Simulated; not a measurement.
Clamped-ion strain scan in KIO$_{3}$

Method: DFT PBEsol, scalar-relativistic, plane waves, PAW. The runs took a 420 eV cutoff, a Γ-centred 6×6×6 mesh and Gaussian smearing (0.05 eV). No spin polarisation. Energies are free energies at this smearing, counted from the undisturbed cell; pressure is positive in compression.

Zero of the scan (as given, not relaxed at this level; it stands at -2.4 GPa, and it needn't be the usual structure):

```yaml
crystal:
  lattice:
    - [3.15510, 1.82160, 2.67900]
    - [-3.15510, 1.82160, 2.67900]
    - [0.00000, -3.64319, 2.67900]
  atoms:
    - { symbol: K, position: [0.50579, 0.50579, 0.50579] }
    - { symbol: I, position: [0.00474, 0.00474, 0.00474] }
    - { symbol: O, position: [0.59998, 0.03538, 0.05734] }
    - { symbol: O, position: [0.03538, 0.05734, 0.59998] }
    - { symbol: O, position: [0.05734, 0.59998, 0.03538] }
```

The cell is strained by ε times the Voigt pattern (0, 1, 0, 0, 0, 0) (xx, yy, zz, yz, xz, xy; engineering shear) with fractional coordinates fixed.

```tsv
ε	ΔE (meV/atom)	stress summed along the pattern (GPa, tension positive)	pressure (GPa)
-0.1000	88.8	-20.46	10.1
-0.0500	11.5	-7.08	2.8
0.0000	0.0	2.58	-2.4
0.0250	12.9	6.30	-4.4
0.0750	66.7	11.99	-7.4
```

Cost: 5 of the runs behind this (PBEsol single point; inputs of 5 atoms) took 6.4 to 23 s of wall time each (median 17 s), on one thread (processor not recorded). Launch command: `dft run input.yaml --threads 1 --pin off --max-ram 1228MiB --backend cpu --events-out ev --progress --plain --runs-dir out`. The program was a development build.
